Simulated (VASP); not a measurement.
Write the native input for VASP 6.6.1 that does the following.

| Quantity | Value |
| --- | --- |
| Task | single point |
| Functional | PBE |
| Potentials or basis | VASP PAW PBE potentials, release 64 (Ru_pv, Zr_sv, Si) |
| Cutoff | 520 eV |
| k mesh | 3 × 3 × 5 |
| Occupations | fermi-dirac, width 0.1 eV |
| Spin | no spin polarisation |
| Dipole correction | no |
| Further INCAR settings | ALGO = Normal; EDIFF = 1e-06; NBANDS = 55 |

The structure of ZrSiRu lies in POSCAR:

```
ZrSiRu
1.0
    3.3887130000      5.8694220000      0.0000000000
   -3.3887130000      5.8694220000      0.0000000000
    0.0000000000      0.0000000000      3.7231330000
Ru Zr Si
3 3 3
Direct
    0.2480000000      0.7520000000      0.0000000000
    0.7520000000      0.0000000000      0.0000000000
    0.0000000000      0.2480000000      0.0000000000
    0.5800000000      0.4200000000      0.5000000000
    0.4200000000      0.0000000000      0.5000000000
    0.0000000000      0.5800000000      0.5000000000
    0.0000000000      0.0000000000      0.5000000000
    0.3333000000      0.3334000000      0.0000000000
    0.6667000000      0.6666000000      0.0000000000
```

One way to write it, as run:

INCAR

```
PREC = Accurate
ENCUT = 520
EDIFF = 1E-6
ISMEAR = -1
SIGMA = 0.1
LREAL = False
LASPH = True
NELM = 100
ALGO = Normal
ISIF = 2
LWAVE = False
LCHARG = True
GGA = PE
LELF = True
LVHAR = True
NBANDS = 55
```

KPOINTS

```
Automatic mesh
0
Gamma
  3 3 5
```

Potentials or basis: VASP PAW PBE potentials, release 64 (Ru_pv, Zr_sv, Si).

Command:

```console
$ cat potpaw_PBE.64/Ru_pv/POTCAR potpaw_PBE.64/Zr_sv/POTCAR potpaw_PBE.64/Si/POTCAR > POTCAR
$ mpirun -np 1 vasp_std > vasp.out
```

Results of the run:

```
Pressure               : -4.7 GPa
Largest force          : 0.475 eV/Å
Band gap on the k mesh : none (metal or under the smearing width)
```

It took 58 s on 1 thread of Intel(R) Xeon(R) 6975P-C (Granite Rapids), with other jobs on the host, peak memory 0.29 GiB.
